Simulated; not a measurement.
Runs of the program on P2W. The structure is orthorhombic, space group Cmc2_1 (No. 36). The conventional cell has a = 3.165 Å, b = 11.160 Å, c = 4.973 Å, α = 90.00°, β = 90.00°, γ = 90.00°. W (site symmetry m) is surrounded by 7 P at 2.48 to 2.49 Å. P (site symmetry m) has 1 P at 2.15 Å as nearest neighbours. Around P (site symmetry m) lie 1 P at 2.15 Å.

```csv
level,cutoff (eV),gap on the mesh (eV),pressure (GPa),relaxed volume (Å³/atom)
RPBE,420,none,0.0,(b)
BLYP,420,none,0.0,(a)
PBE,420,none,0.0,14.90
r2SCAN,500,none,0.0,14.78
LDA,420,none,0.0,14.27
revPBE,420,none,0.0,15.05
PBEsol,420,none,0.0,14.48
```

Alike in all rows: task relaxation of cell and atoms; potentials or basis built-in PAW; no spin polarisation; cell relaxed; k mesh 9 × 9 × 6; smearing fermi-dirac 0.05 eV.

Problem. Fill in the values left out.

Solution. (a) 15.77; (b) 15.10.

Caveats: the plane-wave basis is chosen anew once the cell has moved, so the energies of steps on either side of that aren't comparable; the PAW data sets come from PBE, with cores solved anew for the run's functional, which leaves a small shift of forces and pressure (some runs).

A k mesh can miss the band edges, and the runs leave out spin-orbit coupling on W.

A gap of «none» marks a metal or a gap under the smearing width.

Wall times with 6 atoms in the input: revPBE cell relaxation, 1.7 min; PBE cell relaxation, 1.9 min; LDA cell relaxation, 2 min; PBEsol cell relaxation, 2.1 min; RPBE cell relaxation, 2.3 min; BLYP cell relaxation, 2.9 min; r2SCAN cell relaxation, 3 min. They ran on 2 threads of AMD EPYC 7R43 (Zen 3). This isn't a like-for-like benchmark. The hosts were shared, so the times are rough. The program was a development build.
